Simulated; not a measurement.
**SrAg₅: course of a relaxation**

The calculation used an electronic-structure code, DFT PBEsol, scalar-relativistic, plane waves, PAW. (420 eV cutoff, 6×6×8 k-mesh, Gaussian smearing of 0.10 eV, no spin polarisation)

What was changed: relaxed at 12 GPa.

Other phases may be more stable at this pressure.

Command:

```bash
dft run input.yaml --threads 1 --pin off --max-ram 2560MiB --backend cpu --events-out ev --progress --plain --runs-dir out
```

Input:

```yaml
crystal:
  lattice:
    - [5.3661562829, 0.0, 0.0]
    - [-2.6830781414, 4.6472276617, 0.0]
    - [0.0, 0.0, 4.4342053861]
  atoms:
    - { symbol: Sr, position: [0.0, 0.0, 0.0] }
    - { symbol: Ag, position: [0.3333333333, 0.6666666667, 0.0] }
    - { symbol: Ag, position: [0.6666666667, 0.3333333333, 0.0] }
    - { symbol: Ag, position: [0.5, 0.0, 0.5] }
    - { symbol: Ag, position: [0.5, 0.5, 0.5] }
    - { symbol: Ag, position: [0.0, 0.5, 0.5] }
basis:
  ecutwfc: 420
kpoints:
  mp_grid: { grid: [6, 6, 8] }
hamiltonian:
  xc: pbesol
scf:
  occupations: { method: gaussian, width: 0.1 }
output:
  forces: true
  stress: true
  eigenvalues: true
relax:
  adjacent_minimum: "off"
  f_tol: 0.008
  max_steps: 50
  cell: { stress_tol: 0.08, p_target: 12.0 }
```

F is the free energy. Steps run on the plane waves of an earlier cell, but the last one, and at times one on the way, on a freshly chosen basis, so a repeated geometry can differ a little in energy. The relaxation lowers the enthalpy F + PV at the target pressure, so F itself can rise.

Steps:

```json
{"step": "1", "F − F(1) (eV)": "0.0000", "largest force component (eV/Å)": "0.000", "V (Å³/atom)": "18.430", "P (GPa)": "13.03"}
{"step": "2", "F − F(1) (eV)": "-0.1125", "largest force component (eV/Å)": "0.000", "V (Å³/atom)": "18.674", "P (GPa)": "11.11"}
{"step": "3", "F − F(1) (eV)": "-0.0632", "largest force component (eV/Å)": "0.000", "V (Å³/atom)": "18.560", "P (GPa)": "11.96"}
{"step": "4", "F − F(1) (eV)": "-0.0634", "largest force component (eV/Å)": "0.000", "V (Å³/atom)": "18.560", "P (GPa)": "11.95"}
```

Relaxed structure:

```xyz
6
Lattice="5.3636 0.0000 0.0000 -2.6818 4.6450 0.0000 0.0000 0.0000 4.4697" Properties=species:S:1:pos:R:3 pbc="T T T"
Sr    0.0000    0.0000    0.0000
Ag    0.0000    3.0967    0.0000
Ag    2.6818    1.5483    0.0000
Ag    2.6818    0.0000    2.2348
Ag    1.3409    2.3225    2.2348
Ag   -1.3409    2.3225    2.2348
```

The structure is hexagonal, space group P6/mmm (No. 191). The conventional cell has a = 5.364 Å, b = 5.364 Å, c = 4.470 Å, α = 90.00°, β = 90.00°, γ = 120.00°. Sr (site symmetry 6/mmm) has 18 Ag at 3.10 to 3.49 Å as nearest neighbours. Ag (site symmetry -6m2) is surrounded by 9 Ag at 2.72 to 3.10 Å and 3 Sr at 3.10 Å. Ag (site symmetry mmm) is surrounded by 8 Ag at 2.68 to 2.72 Å.

The run converged. It took 54 s on 1 thread of Arm Neoverse V2, on a shared host, peak memory 0.47 GiB.